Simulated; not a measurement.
The system is Zr.

```
Zr
1.0
    -1.81000    1.81000    1.81000
     1.81000   -1.81000    1.81000
     1.81000    1.81000   -1.81000
Zr
1
Direct
  0.00000 0.00000 0.00000
```

This isn't the form of Zr at room conditions, which is hcp.

Below is the output of the program for this cell. Logs are shortened: lines on timing, memory, paths and dates and some standing lists are left out, and cuts for length are marked.

```text
Warning: RAYON_NUM_THREADS=2 ignored (pool sized by the plan → 2); use --threads N
scf.n_extra_bands = 6 over 6 filled bands (N_el = 12.0): the run solves 12 bands
Engine: dft, aarch64-unknown-linux-gnu
Pseudopotentials: kind: nc
Pseudopotential: Zr, nc, valence charge 12, recommended cutoff 897.975746 eV (normal), Zr.nc.paw
Functional definition: PBE
  parameter kappa = 0.804
  parameter beta = 0.06672455060314922
  exchange = pbe_x(kappa = kappa, mu = beta*pi^2/3)
  correlation = pbe_c(beta = beta)
Crystal: 1 atoms, lattice volume = 23.719 Å³
Basis set: ecut = 897.975746 eV, 1481 PW (Γ), exchange–correlation on 64×64×64 points (8 copies of the dense FFT grid, shifted against one another)
Bands: 12, of which v1, the nominal top of the filled ones, is band 6 counted from 1 (5 counted from 0)
Symmetry: 48 space group operations
Space group: Im-3m (ITA 229), of the structure as read, at distance tolerance 2.9e-5 Å
k-points: 47 of 1000
Non-local potential: Zr, projectors of the file, l = 0: 2, l = 1: 2, l = 2: 2
Initial density: superposition of atomic densities (chi_scale 0.1, normalization cell)
Initial wavefunctions: pseudopotential atomic-orbital guess
Functional: x = pbe(κ = 0.804, μ = 0.2195149727645171), c = pbe(β = 0.06672455060314922)
SCF iter   1: F=—  HF=-1377.125232 eV  |F-HF|=—  |Δ(HF+E_count)|=         —  Δρ=2.28e-2  dr2=1.79e-1  ethr=3.10e-3  ⟨swp⟩=6.8  Hψ=4253  notcnv=0  defer=3
preconditioner: auto → none  [metal: Δε(μ)=0.071 eV  Ē_g=7.571 eV  σ=0.050 eV  W_gap=0.31  n_scr=0 (ndim 8)  ℏωp=15.2 eV  f_vac=0.000  D(μ)=1.94/eV (n_scr^D=18)]
SCF iter   2: F=—  HF=-1377.059568 eV  |F-HF|=—  |Δ(HF+E_count)|=   6.57e-2  Δρ=5.71e-3  dr2=6.03e-3  ethr=1.49e-3  ⟨swp⟩=3.8  Hψ=1495  notcnv=0  defer=52
SCF iter   3: F=—  HF=-1377.059700 eV  |F-HF|=—  |Δ(HF+E_count)|=   1.32e-4  Δρ=2.20e-3  dr2=5.08e-4  ethr=5.03e-5  ⟨swp⟩=2.9  Hψ=841  notcnv=0  defer=52
SCF iter   4: F=—  HF=-1377.059887 eV  |F-HF|=—  |Δ(HF+E_count)|=   1.86e-4  Δρ=1.16e-4  dr2=1.09e-6  ethr=4.23e-6  ⟨swp⟩=1.8  Hψ=703  notcnv=0  defer=52
SCF iter   5: F=—  HF=-1377.059893 eV  |F-HF|=—  |Δ(HF+E_count)|=   6.81e-6  Δρ=9.83e-6  dr2=2.15e-8  ethr=8.33e-10  ⟨swp⟩=13.8  Hψ=4125  notcnv=0
SCF iter   6: F=-1377.059893 eV  HF=-1377.059893 eV  |F-HF|=1.32e-11  |Δ(HF+E_count)|=   6.01e-9  Δρ=1.19e-6  dr2=7.86e-11  ethr=1.79e-10  ⟨swp⟩=3.2  Hψ=2022  notcnv=0
SCF 1 converged in 6 iterations: F = -1377.059893 eV  dr2 = 7.86e-11
NSCF: frozen V_eff on 86 k-points
SCF converged after 6 iterations
Free energy (F): -1377.059893 eV
Harris-Foulkes:  -1377.059893 eV  (|F-HF|=1.32e-11)
Internal energy: -1377.043622 eV  (E = F + TS)
E sigma→0 (E₀):  -1377.051758 eV
Entropy (-TS):   -0.016271 eV (-16.271 meV/atom)
Fermi energy:    13.583276 eV
--- Per-component energies (eV) ---
  E_band       = -98.644871
  E_kinetic    = 392.880160
  E_local      = -881.621222  (includes V_loc(G=0)·N_el)
  E_nonlocal   = 237.171628
  E_hartree    = 189.113155
  E_xc         = -272.304375
  E_vxc        = -225.301872  (∫ρ·V_xc dr)
  E_ewald      = -1042.282969
  E_smearing   = -0.016271  (= −TS)
  E_closure    = -0.000000  (closes the sum)
  Σ components = -1377.059893   (vs F -1377.059893, Δ=0.00e0)
--- Forces (eV/Å), atoms counted from 1 ---
  atom   1  Zr    -0.00000000     0.00000000     0.00000000
  max |Σ_I F_I| component: 3.29e-31 eV/Å
--- Stress (GPa, compression-positive) ---
       -3.331454      -0.000000      -0.000000
        0.000000      -3.331454       0.000000
        0.000000       0.000000      -3.331454
  P = ⅓ Tr σ = -3.3315 GPa (-33.315 kbar)
--- Band table (eV; the first three rows and the last of 47) ---
  k-point 0: bands = ["-34.9728", "-12.5175", "-12.5175", "-12.5175", "8.2095", "14.6550", "14.6550", "14.6550", "17.0751", "17.0751", "25.8318", "25.8318"]
  k-point 1: bands = ["-34.9596", "-12.6100", "-12.5460", "-12.5181", "8.5382", "14.4415", "14.5699", "14.9748", "16.7817", "17.0760", "26.0947", "26.4224"]
  k-point 2: bands = ["-34.9248", "-12.8461", "-12.6196", "-12.5198", "9.4067", "13.9438", "14.1877", "15.8990", "16.5602", "17.1287", "26.2636", "27.4485"]
  k-point 46: bands = ["-34.7324", "-13.1450", "-13.1450", "-13.1450", "11.0857", "11.0857", "19.0565", "19.0565", "19.0565", "20.7999", "20.7999", "20.7999"]
```

Problem. What input gives this log?

Solution. Band structure with PBE, no spin polarisation. The files as run (others can give the same):

input.yaml
```yaml
crystal:
  lattice:
    - [-1.81, 1.81, 1.81]
    - [1.81, -1.81, 1.81]
    - [1.81, 1.81, -1.81]
  atoms:
    - { symbol: Zr, position: [0.0, 0.0, 0.0] }
hamiltonian:
  xc: pbe
  pseudopotentials: { kind: nc }
kpoints:
  mp_grid: { grid: [10, 10, 10] }
  band_path:
    path:
      - [[0.0, 0.0, 0.0], [0.5, -0.5, 0.5], [0.0, 0.0, 0.5], [0.0, 0.0, 0.0], [0.25, 0.25, 0.25], [0.5, -0.5, 0.5]]
      - [[0.25, 0.25, 0.25], [0.0, 0.0, 0.5]]
    npoints: 14
scf:
  occupations: { method: fermi_dirac, width: 0.05 }
  n_extra_bands: 6
output:
  forces: true
  stress: true
  eigenvalues: true
  fatbands: true
```

Potentials or basis: NC.
Launch:
```bash
$ dft run input.yaml --threads 2 --pin off --max-ram 5632MiB --backend cpu --events-out ev --progress --plain --runs-dir out
```

The PBE band structure behind this took 2.8 s of wall time on 2 threads of Arm Neoverse V1, with a peak memory of 0.25 GiB. The host was shared with other jobs. The program was a development build.
